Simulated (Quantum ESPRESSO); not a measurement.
# TiSe2: single point with r2SCAN0

The system is TiSe2.

```xyz
3
Lattice="3.5360 0.0000 0.0000 -1.7680 3.0623 0.0000 0.0000 0.0000 6.0040" Properties=species:S:1:pos:R:3 pbc="T T T"
Se    1.7680    1.0208    4.4718
Se    0.0000    2.0415    1.5322
Ti    0.0000    0.0000    0.0000
```

* Program: Quantum ESPRESSO 7.5
* Task: single point
* Functional: r2SCAN0
* Potentials or basis: SG15 PBE 1.2
* Cutoff: 952 eV
* Density cutoff: 3810 eV
* k mesh: 5 × 5 × 3
* Occupations: fermi-dirac, width 0.05 eV
* Spin: no spin polarisation

The band gap on the k mesh is 0.74 eV, indirect (least direct gap 1.29 eV).

Levels at points of the mesh, in eV from the valence-band top:
| k point | band 9 | band 10 | band 11 | band 12 | band 13 | band 14 | band 15 | band 16 |
| --- | --- | --- | --- | --- | --- | --- | --- | --- |
| (0.00, 0.00, 0.00) | -3.48 | -0.36 | 0.00 | 0.00 | 1.29 | 1.29 | 1.67 | 4.29 |

It took 60 min on 2 MPI ranks on Arm Neoverse V1 (shared host), peak memory 1.7 GiB a rank.

Caveat: an odd mesh through Γ misses points on the zone boundary, where band edges often lie.
